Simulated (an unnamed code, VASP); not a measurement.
Given: the input of a run of VASP 6.6.1 on MgTe.

INCAR

```
SYSTEM = MgTe
PREC     = Accurate       ! precision mode
ENCUT    = 520            ! plane-wave cutoff, eV
EDIFF    = 1E-7           ! SCF threshold, eV
ISMEAR   = -1             ! smearing method
SIGMA    = 0.05           ! smearing width, eV
LREAL    = .FALSE.        ! projectors in reciprocal space
LASPH    = .TRUE.         ! aspherical terms in the spheres
NELM     = 100            ! most SCF steps
ALGO     = Normal         ! electronic algorithm
ISIF     = 2              ! what is computed and relaxed
LWAVE    = .FALSE.        ! write WAVECAR
LCHARG   = .FALSE.        ! write CHGCAR
GGA      = PE             ! functional
NBANDS   = 16             ! bands
```

File KPOINTS:

```
Automatic mesh
0
G
  7 7 4
  0 0 0
```

POSCAR

```
MgTe
1.0
    4.1573373163      0.0000000000      0.0000000000
   -2.0786686581      3.6003597280      0.0000000000
    0.0000000000      0.0000000000      6.7693691709
Te Mg
2 2
Direct
    0.6666666667      0.3333333333      0.7500000000
    0.3333333333      0.6666666667      0.2500000000
    0.0000000000      0.0000000000      0.0000000000
    0.0000000000      0.0000000000      0.5000000000
```

Potentials or basis: VASP PAW PBE potentials, release 64 (Te, Mg).

Launch:

```bash
$ cat potpaw_PBE.64/Te/POTCAR potpaw_PBE.64/Mg/POTCAR > POTCAR
$ mpirun -np 1 vasp_std > vasp.out
```

**Question.** Set up the same calculation for the unnamed code. Potentials there: unnamed-code PAW.

**Answer.** As run (the cutoff follows the program's own potentials):

The input input.yaml:

```yaml
crystal:
  lattice:
    - [4.1573373163, 0.0, 0.0]
    - [-2.0786686581, 3.600359728, 0.0]
    - [0.0, 0.0, 6.7693691709]
  atoms:
    - { symbol: Te, position: [0.6666666667, 0.3333333333, 0.75] }
    - { symbol: Te, position: [0.3333333333, 0.6666666667, 0.25] }
    - { symbol: Mg, position: [0.0, 0.0, 0.0] }
    - { symbol: Mg, position: [0.0, 0.0, 0.5] }
hamiltonian:
  xc: pbe
  pseudopotentials: { kind: paw }
kpoints:
  mp_grid: { grid: [7, 7, 4] }
scf:
  occupations: { method: fermi_dirac, width: 0.05 }
output:
  forces: true
  stress: true
  eigenvalues: true
```

Potentials or basis: unnamed-code PAW.

Run with:

```bash
$ dft run input.yaml --threads 2 --pin off --max-ram 5120MiB --backend cpu --events-out ev --progress --plain --runs-dir out
```

Both were run:

|  | VASP | unnamed code | unnamed code less VASP |
| --- | --- | --- | --- |
| gap on the k mesh at the Fermi level (eV) | 1.05 | 1.07 | +0.024 |
| least direct gap on the mesh (eV) | 2.10 | 2.12 | +0.012 |
| pressure (GPa) | 2.6 | 2.7 | +0.06 |

The two sets of potentials don't hold the same shells in valence.

Caveats: spin-orbit coupling is left out, which moves the levels of the heavy elements; an odd mesh through Γ misses points on the zone boundary, where band edges often lie (VASP); odd divisions of the mesh miss points on the zone boundary, where band edges often lie, so the gap on the mesh can be too wide (unnamed code).

Time and hardware:

- unnamed code: 1.5 s of wall time on 2 threads of an AMD EPYC 7B13 (Zen 3), started by `dft run input.yaml --threads 2 --pin off --max-ram 5120MiB --backend cpu --events-out ev --progress --plain --runs-dir out`.

Each time is that of a single run on a shared host, so it is rough. A run may also have computed things that aren't shown. The unnamed code was a development build. These times show the scale of the cost.
